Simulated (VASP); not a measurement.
# Ba (Im-3m) in VASP: a series of runs, part 2 of 2

VASP 6.6.1. Earlier steps stand in the parts before.

**5. Hyperfine couplings, PBEsol+D3(BJ), collinear spin, ferromagnetic start**

The input, INCAR:

```
SYSTEM = Ba
PREC = Accurate ; ENCUT = 550
EDIFF = 1E-6 ; ISMEAR = -1
SIGMA = 0.05 ; LREAL = .FALSE.
LASPH = .TRUE. ; NELM = 80
ALGO = Normal ; ISIF = 2
LWAVE = .FALSE. ; LCHARG = .FALSE.
ISPIN = 2 ; MAGMOM = 0.5
LORBIT = 11 ; NUPDOWN = 2
GGA = PS ; IVDW = 12
LHYPERFINE = .TRUE.
```

The input, KPOINTS:

```
regular mesh
0
G
  8 8 8
  0 0 0
```

The input, POSCAR:

```
Ba
1.0
   -2.5065000000      2.5065000000      2.5065000000
    2.5065000000     -2.5065000000      2.5065000000
    2.5065000000      2.5065000000     -2.5065000000
Ba
1
Direct
    0.0000000000      0.0000000000      0.0000000000
```

Potentials or basis: VASP PAW PBE potentials, release 64 (Ba_sv_GW).

Run with:

```bash
> cat potpaw_PBE.64/Ba_sv_GW/POTCAR > POTCAR
> mpirun -np 1 vasp_std > vasp.out
```

OUTCAR:

```text
SYSTEM = Ba
   PREC = Accurate
   ENCUT = 550
   EDIFF = 1E-6
   ISMEAR = -1
   LREAL = .FALSE.
   LASPH = .TRUE.
   NELM = 80
   ISIF = 2
   ISPIN = 2
   LORBIT = 11
   NUPDOWN = 2
   GGA = PS
   IVDW = 12
 IVDW          = 12

 ion  position               nearest neighbor table
   1  0.000  0.000  0.000-

  LATTYP: Found a body centered cubic cell.
 ALAT       =     5.0130000000

  Lattice vectors:

 A1 = (  -2.5065000000,   2.5065000000,   2.5065000000)
 A2 = (   2.5065000000,  -2.5065000000,   2.5065000000)
 A3 = (   2.5065000000,   2.5065000000,  -2.5065000000)

Analysis of symmetry for initial positions (statically):
=====================================================================
 Subroutine PRICEL returns:
 Original cell was already a primitive cell.

 Routine SETGRP: Setting up the symmetry group for a
 body centered cubic supercell.

[... 790 lines left out ...]
      direct lattice vectors                 reciprocal lattice vectors
    -2.506500000  2.506500000  2.506500000     0.000000000  0.199481348  0.199481348
     2.506500000 -2.506500000  2.506500000     0.199481348  0.000000000  0.199481348
     2.506500000  2.506500000 -2.506500000     0.199481348  0.199481348  0.000000000

 POSITION                                       TOTAL-FORCE (eV/Angst)
 -----------------------------------------------------------------------------------
      0.00000      0.00000      0.00000         0.000000     -0.000000      0.000000
 -----------------------------------------------------------------------------------
    total drift:                               -0.000000      0.000000      0.000000

  FREE ENERGIE OF THE ION-ELECTRON SYSTEM (eV)
  ---------------------------------------------------
  free  energy   TOTEN  =        -3.1818836753 eV

  energy  without entropy=       -3.1667453346  energy(sigma->0) =       -3.17431450

 Fermi contact (isotropic) hyperfine coupling parameter (MHz)
 -------------------------------------------------------------
  ion      A_pw      A_1PS     A_1AE     A_1c      A_tot
 -------------------------------------------------------------
   1      -0.463    -0.473   184.817     1.622   184.828
 -------------------------------------------------------------

 Dipolar hyperfine coupling parameters (MHz)
 ---------------------------------------------------------------------
  ion      A_xx      A_yy      A_zz      A_xy      A_xz      A_yz
 ---------------------------------------------------------------------
   1       0.000     0.000    -0.000    -0.000     0.000     0.000
 ---------------------------------------------------------------------

 Total hyperfine coupling parameters after diagonalization (MHz)
 (convention: |A_zz| > |A_xx| > |A_yy|)
 ----------------------------------------------------------------------
  ion      A_xx      A_yy      A_zz     asymmetry (A_yy - A_xx)/ A_zz
 ----------------------------------------------------------------------
   1     184.828   184.828   184.828      -0.000
 ---------------------------------------------------------------------

 total charge

# of ion       s       p       d       f       tot
--------------------------------------------------
    1        1.815   4.473   0.173   0.003   6.464

 magnetization (x)

# of ion       s       p       d       f       tot
--------------------------------------------------
    1        0.022   0.042   0.173   0.003   0.240
```

OSZICAR:

```text
N       E                     dE             d eps       ncg     rms          rms(c)
DAV:   1     0.893903455606E+02    0.89390E+02   -0.37594E+03  1044   0.903E+02
DAV:   2     0.670866462112E+01   -0.82682E+02   -0.80015E+02  1565   0.273E+02
DAV:   3    -0.188503874899E+01   -0.85937E+01   -0.85180E+01  1377   0.808E+01
DAV:   4    -0.230108921182E+01   -0.41605E+00   -0.41416E+00  1976   0.278E+01
DAV:   5    -0.230230253630E+01   -0.12133E-02   -0.12120E-02  1648   0.837E-01    0.361E+00
DAV:   6    -0.251620917461E+01   -0.21391E+00   -0.44308E-01  1397   0.341E+00    0.175E+00
DAV:   7    -0.287436229825E+01   -0.35815E+00   -0.73018E-02  1415   0.221E+00    0.836E-01
DAV:   8    -0.292674927129E+01   -0.52387E-01   -0.15031E-02  1513   0.107E+00    0.315E-01
DAV:   9    -0.293289875767E+01   -0.61495E-02   -0.33422E-03  1483   0.433E-01    0.139E-01
DAV:  10    -0.293117759714E+01    0.17212E-02   -0.15399E-03  1565   0.291E-01    0.390E-02
DAV:  11    -0.293125359404E+01   -0.75997E-04   -0.93525E-05  1680   0.859E-02    0.183E-02
DAV:  12    -0.293118177332E+01    0.71821E-04   -0.47105E-05  1379   0.506E-02    0.816E-03
DAV:  13    -0.293117906029E+01    0.27130E-05   -0.30485E-06  1527   0.153E-02    0.419E-03
DAV:  14    -0.293117935534E+01   -0.29505E-06   -0.33297E-07  1169   0.592E-03
   1 F= -.31818837E+01 E0= -.31743145E+01  d E =-.151383E-01  mag=     2.0000
```

stdout:

```text
POSCAR found type information on POSCAR Ba
 POSCAR found :  1 types and       1 ions
 scaLAPACK will be used
 -----------------------------------------------------------------------------
|                                                                             |
|                                                                             |
|     You enforced a specific xc type in the INCAR file but a different       |
|     I HOPE YOU KNOW WHAT YOU ARE DOING!                                     |
|                                                                             |
 -----------------------------------------------------------------------------

 LDA part: xc-table for (Slater+PW92), standard interpolation
 POSCAR, INCAR and KPOINTS ok, starting setup
 FFT: planning ... GRIDC
 FFT: planning ... GRID_SOFT
 FFT: planning ... GRID
 WAVECAR not read
 entering main loop
```

Wall time 41 s (1 thread of Intel Xeon 6975P-C (Granite Rapids), shared host); peak memory 0.26 GiB.

What came out:

```
Free energy                                           : -3.1819 eV
Pressure                                              : -1.3 GPa
Net moment                                            : 2.00 μB per cell
Site moments                                          : Ba +0.24 μB
Valence electrons inside the program's atomic spheres : Ba 6.46
Dispersion energy per atom                            : -0.251 eV
```

Hyperfine coupling, principal values (MHz):
```tsv
atom	values
1 Ba	184.8, 184.8, 184.8
```

Caveat: the moment is held away from its start; the PAW data sets were made with another functional, which shifts forces and pressure a little; the total moment is fixed, so each spin has its own Fermi level.

**6. Density of states, rSCAN+D4 (cell strained at random at fixed volume)**

The input, INCAR:

```
SYSTEM = Ba
  PREC = Accurate
  ENCUT = 520
  EDIFF = 1E-6
  ISMEAR = -5
  SIGMA = 0.05
  LREAL = .False.
  LASPH = .True.
  NELM = 60
  ALGO = Normal
  ISIF = 2
  LWAVE = .False.
  LCHARG = .False.
  METAGGA = RSCAN
  LMIXTAU = .True.
  IVDW = 13
  VDW_S6 = 1.0
  VDW_S8 = 0.87728975
  VDW_A1 = 0.49116966
  VDW_A2 = 5.75859346
  LORBIT = 11
  NBANDS = 11
  NEDOS = 1001
```

The input, KPOINTS:

```
regular mesh
0
Gamma
  8 8 8
  0 0 0
```

The input, POSCAR:

```
Ba
1.0
   -2.5296930000      2.5325180000      2.5202940000
    2.5822200000     -2.4492570000      2.4895600000
    2.4989170000      2.4184810000     -2.4370320000
Ba
1
Direct
    0.0321650000     -0.0024830000      0.0067860000
```

Potentials or basis: VASP PAW PBE potentials, release 64 (Ba_sv).

Run with:

```bash
> cat potpaw_PBE.64/Ba_sv/POTCAR > POTCAR
> mpirun -np 1 vasp_std > vasp.out
```

OUTCAR:

```text
SYSTEM = Ba
   PREC = Accurate
   ENCUT = 520
   EDIFF = 1E-6
   ISMEAR = -5
   LREAL = .False.
   LASPH = .True.
   NELM = 60
   ISIF = 2
   METAGGA = RSCAN
   IVDW = 13
   LORBIT = 11

 ion  position               nearest neighbor table
   1  0.032  0.998  0.007-

  LATTYP: Found a triclinic cell.
 ALAT       =     7.0521755171
 B/A-ratio  =     0.6021545976
 C/A-ratio  =     1.0223881228
 COS(alpha) =     0.0201958638
 COS(beta)  =     0.5285015878
 COS(gamma) =     0.8077244325

  Lattice vectors:

 A1 = (  -5.0503610000,  -4.9202230000,  -0.1357900000)
 A2 = (  -2.4989170000,  -2.4184810000,   2.4370320000)
 A3 = (  -5.1336640000,  -0.0524850000,  -5.0623820000)

Analysis of symmetry for initial positions (statically):
=====================================================================
 Subroutine PRICEL returns:
 Original cell was already a primitive cell.

 Routine SETGRP: Setting up the symmetry group for a
 triclinic supercell.

 Subroutine GETGRP returns: Found  2 space group operations
 (whereof  1 operations were pure point group operations)
 out of a pool of  2 trial point group operations.

The static configuration has the point symmetry C_1 .
 The point group associated with its full space group is S_2 .

Analysis of symmetry for dynamics (positions and initial velocities):
=====================================================================
 Subroutine PRICEL returns:
 Original cell was already a primitive cell.

 Routine SETGRP: Setting up the symmetry group for a
 triclinic supercell.

 Subroutine GETGRP returns: Found  2 space group operations
 (whereof  1 operations were pure point group operations)
 out of a pool of  2 trial point group operations.

The dynamic configuration has the point symmetry C_1 .
 The point group associated with its full space group is S_2 .

 Subroutine INISYM returns: Found  2 space group operations
[... 126 lines left out ...]
   LEPSILON=     F    determine dielectric tensor
   LRPA    =     F    only Hartree local field effects (RPA)
 non-spin polarized calculation
 Fermi weights with tetrahedron method with Bloechl corrections
  energy-cutoff  :      520.00
  volume of cell :       62.99
 maximum number of plane-waves:      1714
 NGX is ok and might be reduce to    36
   NGX = 17   NGY = 17   NGZ = 15

 number of electron      10.0000000 magnetization

 Free energy of the ion-electron system (eV)
  ---------------------------------------------------
  ext. energy  EPLUGINS =         0.00000000
  ---------------------------------------------------
  free energy    TOTEN  =       -49.12241743 eV

  energy without entropy =      -49.12241743  energy(sigma->0) =      -49.12241743

 E-fermi :   1.6415     XC(G=0):  -7.8497

 val. band max:        1.6214997274   @ k =   0.0000   0.3750   0.2500
 cond. band min:       1.5607625440   @ k =  -0.3750   0.2500   0.5000
 fundamental gap:     -0.0607371834
 Fermi energy:         1.6414950957

 k-point     1 :       0.0000    0.0000    0.0000
  band No.  band energies     occupation
      1     -28.2020      2.00000
      2     -12.7524      2.00000
      3     -12.7459      2.00000
      4     -12.7292      2.00000
      5      -1.1744      2.00000
      6       3.5624      0.00000
      7       3.8040      0.00000
      8       3.8759      0.00000
      9       5.0496      0.00000
     10       5.2701      0.00000
     11       8.7839      0.00000
[... 309 lines left out ...]
 k-point    24 :       0.2500    0.3750    0.0000
  band No.  band energies     occupation
      1     -28.1539      2.00000
      2     -13.1243      2.00000
      3     -12.9986      2.00000
      4     -12.7768      2.00000
      5       1.5919      1.74764
      6       2.3097      0.00000
      7       2.3310      0.00000
      8       5.2759      0.00000
      9       5.7300      0.00000
     10       7.1206      0.00000
     11       7.9178      0.00000

 [... further k-points ...]

------------------------ aborting loop because EDIFF is reached ----------------------------------------

  DFT-D4 for vdW energy calculation

  Edisp (eV):   -0.06144

  FORCE on cell =-STRESS in cart. coord.  units (eV):
  Direction    XX          YY          ZZ          XY          YZ          ZX
  --------------------------------------------------------------------------------------
  -------------------------------------------------------------------------------------
  Total       0.12950     0.16165     0.14650     0.05687    -0.10007    -0.07782
  in kB       3.29385     4.11184     3.72624     1.44662    -2.54531    -1.97938
  external pressure =        3.71 kB  Pullay stress =        0.00 kB

 VOLUME and BASIS-vectors are now :
 -----------------------------------------------------------------------------
  energy-cutoff  :      520.00
  volume of cell :       62.99
      direct lattice vectors                 reciprocal lattice vectors
    -2.529693000  2.532518000  2.520294000    -0.000826114  0.198672859  0.196313444
     2.582220000 -2.449257000  2.489560000     0.194750794 -0.002112484  0.197599813
     2.498917000  2.418481000 -2.437032000     0.198094131  0.203302566 -0.005455741

 POSITION                                       TOTAL-FORCE (eV/Angst)
 -----------------------------------------------------------------------------------
      2.51140     -2.34531      2.54791         0.000000      0.000000      0.000000
 -----------------------------------------------------------------------------------
    total drift:                               -0.000001      0.000000     -0.000000

  FREE ENERGIE OF THE ION-ELECTRON SYSTEM (eV)
  ---------------------------------------------------
  free  energy   TOTEN  =       -49.1838529169 eV

  energy  without entropy=      -49.1838529169  energy(sigma->0) =      -49.18385292

 total charge

# of ion       s       p       d       tot
------------------------------------------
    1        2.072   5.560   0.268   7.900
```

stdout:

```text
POSCAR found type information on POSCAR Ba
 POSCAR found :  1 types and       1 ions
 scaLAPACK will be used
 -----------------------------------------------------------------------------
|                                                                             |
[... 23 lines left out ...]
|     occupations, so forces and stress will be inaccurate. We suggest        |
|     using a different smearing scheme ISMEAR = 1 or 2 for metals in         |
|     relaxations.                                                            |
|                                                                             |
 -----------------------------------------------------------------------------
```

Wall time 5 min (1 thread of Intel Xeon 6975P-C (Granite Rapids), shared host); peak memory 0.34 GiB.

What came out:

```
Free energy                                           : -49.1839 eV
Pressure                                              : 0.4 GPa
Band gap on the k mesh                                : none (metal or under the smearing width)
Valence electrons inside the program's atomic spheres : Ba 7.90
Dispersion energy per atom                            : -0.061 eV
```

Stress tensor (GPa, compression positive):
```
 0.33  0.14 -0.20
 0.14  0.41 -0.25
-0.20 -0.25  0.37
```

Levels at points of the mesh, in eV from the Fermi level:
```csv
k point,band 2,band 3,band 4,band 5,band 6,band 7,band 8,band 9
"(0.00, 0.00, 0.00)",-14.39,-14.39,-14.37,-2.82,1.92,2.16,2.23,3.41
"(0.50, 0.00, 0.00)",-14.84,-14.52,-14.39,-0.85,0.77,1.22,3.75,4.30
"(0.00, 0.50, 0.00)",-14.85,-14.52,-14.38,-0.85,0.94,1.18,3.49,4.14
"(0.50, 0.50, 0.00)",-14.86,-14.53,-14.39,-0.84,0.87,1.25,3.55,4.18
"(0.00, 0.00, 0.50)",-14.88,-14.54,-14.39,-0.83,0.90,1.34,3.45,4.07
"(0.50, 0.00, 0.50)",-14.88,-14.54,-14.38,-0.83,0.98,1.33,3.35,3.96
"(0.00, 0.50, 0.50)",-14.89,-14.56,-14.40,-0.82,0.81,1.47,3.53,4.03
"(0.50, 0.50, 0.50)",-14.76,-14.70,-14.67,-0.58,-0.53,4.53,4.68,4.91
```

States per cell in windows of 0.5 eV (zero at the Fermi level; states under -8 eV left out):
```
from (eV)  total  Ba1_d  Ba1_s  Ba1_p
     -8.0   0.00   0.00   0.00   0.00
     -7.5   0.00   0.00   0.00   0.00
     -7.0   0.00   0.00   0.00   0.00
     -6.5   0.00   0.00   0.00   0.00
     -6.0   0.00   0.00   0.00   0.00
     -5.5   0.00   0.00   0.00   0.00
     -5.0   0.00   0.00   0.00   0.00
     -4.5   0.00   0.00   0.00   0.00
     -4.0   0.00   0.00   0.00   0.00
     -3.5   0.00   0.00   0.00   0.00
     -3.0   0.01   0.00   0.00   0.00
     -2.5   0.08   0.00   0.01   0.00
     -2.0   0.15   0.00   0.01   0.00
     -1.5   0.26   0.01   0.02   0.01
     -1.0   0.60   0.08   0.03   0.02
     -0.5   0.91   0.18   0.02   0.02
      0.0   0.38   0.09   0.00   0.01
      0.5   1.59   0.43   0.00   0.06
      1.0   1.27   0.41   0.00   0.04
      1.5   0.57   0.23   0.00   0.01
      2.0   0.29   0.12   0.00   0.00
      2.5   0.76   0.33   0.01   0.01
      3.0   1.08   0.53   0.01   0.01
      3.5   1.42   0.76   0.01   0.01
      4.0   1.25   0.67   0.01   0.02
      4.5   0.37   0.19   0.01   0.01
      5.0   0.80   0.39   0.04   0.02
      5.5   0.22   0.10   0.01   0.00
      6.0   0.37   0.15   0.02   0.01
      6.5   0.87   0.29   0.06   0.02
      7.0   0.43   0.09   0.02   0.01
      7.5   0.26   0.03   0.01   0.00
```

Caveat: the PAW data sets were made with another functional, which shifts forces and pressure a little; pairwise dispersion overbinds metals, which lowers pressure and volume; tetrahedron occupations give inexact forces and stress in metals.

**7. For comparison**

An earlier run on the cell as given: functional PBE; potentials or basis VASP PAW PBE potentials, release 64 (Ba_sv); cutoff 520 eV; k mesh 8 × 8 × 8; occupations fermi-dirac, width 0.05 eV; no spin polarisation.

* Pressure: 0.0 GPa
* Band gap on the k mesh: none (metal or under the smearing width)

**8. Overview**

```csv
task,level,potentials or basis,spin,fixed moment (μB),cell,k mesh,cutoff (eV),smearing,grid for exact exchange (PRECFOCK),mesh quality,gap on the mesh (eV),pressure (GPa),moment (μB)
single point,TB-mBJ,"VASP PAW PBE potentials, release 64 (Ba_sv_GW)","SOC, no magnetisation",-,cell strained at random at fixed volume,6 × 6 × 6,600,fermi-dirac 0.02 eV,-,not flagged,-,-,-
band structure,HSE03+TS-HI,"VASP PAW PBE potentials, release 64 (Ba_sv)","collinear, ferromagnetic start",0,as given,4 × 4 × 4,520,methfessel-paxton 0.2 eV,Fast,coarse,-,0.7,0.00
equation of state,PBE,"VASP PAW PBE potentials, release 64 (Ba_sv)",off,-,as given,8 × 8 × 8,520,tetrahedron,-,not flagged,-,-,-
hyperfine couplings,PBEsol+D3(BJ),"VASP PAW PBE potentials, release 64 (Ba_sv_GW)","collinear, ferromagnetic start",2,as given,8 × 8 × 8,550,fermi-dirac 0.05 eV,-,not flagged,-,-1.3,2.00
density of states,rSCAN+D4,"VASP PAW PBE potentials, release 64 (Ba_sv)",off,-,cell strained at random at fixed volume,8 × 8 × 8,520,tetrahedron,-,not flagged,none,0.4,-
single point,PBE,"VASP PAW PBE potentials, release 64 (Ba_sv)",off,-,as given,8 × 8 × 8,520,fermi-dirac 0.05 eV,-,not flagged,none,0.0,-
```

Caveats: some runs use coarse meshes; the PAW data sets were made with another functional, which shifts forces and pressure a little (some runs); the total moment is fixed, so each spin has its own Fermi level (some runs); the moment is held away from its start (some runs); pairwise dispersion overbinds metals, which lowers pressure and volume (some runs); tetrahedron occupations give inexact forces and stress in metals (some runs).

Absolute energies hang on the potentials; compare differences alone.
